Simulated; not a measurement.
Something may be wrong with this calculation of GeAs.

Contents of input.yaml:

```yaml
crystal:
  lattice:
    - [-1.8154294401, 1.8154294401, 2.9460075404]
    - [1.8154294401, -1.8154294401, 2.9460075404]
    - [1.8154294401, 1.8154294401, -2.9460075404]
  atoms:
    - { symbol: As, position: [0.415946, 0.415946, 0.0] }
    - { symbol: Ge, position: [0.998054, 0.998054, 0.0] }
hamiltonian:
  xc: r2scan0
  pseudopotentials: { kind: paw }
kpoints:
  mp_grid: { grid: [5, 5, 5] }
scf:
  occupations: { method: fermi_dirac, width: 0.3 }
  n_extra_bands: 0
  max_iter: 60
output:
  forces: true
  stress: true
  eigenvalues: true
  dos: { projected: false, de: 0.05 }
```

Potentials or basis: built-in PAW.

Launch:

```bash
$ dft run input.yaml --threads 1 --pin off --max-ram 2560MiB --backend cpu --events-out ev --progress --plain --runs-dir out
```

Output:

```text
Error: inconsistent input (scf.n_extra_bands, scf.occupations.method): n_bands = 15 leaves no empty band above the 15 bands per channel that the deck's 29 electrons occupy, and the occupations search for the Fermi level (a smearing at a finite width, or tetrahedra): a level found among occupied bands alone can fill a metal as an insulator; raise scf.n_extra_bands until at least 16 bands are solved (omitted, it auto-derives to 20) (see scf.n_extra_bands in the input reference)
```

Problem. Diagnose the run.

Solution. The input was rejected before any iteration. The input holds a flaw that was put in on purpose: too few bands (scf.n_extra_bands = 0; scf.occupations = method fermi_dirac, width 0.3).

The run behind this (2 atoms in its input) lasted 1.6 s of wall time on one thread of Intel Xeon at 2.6 GHz (Ice Lake), with a peak memory of 0.14 GiB. The host was shared, so the time is rough. The program was a development build.
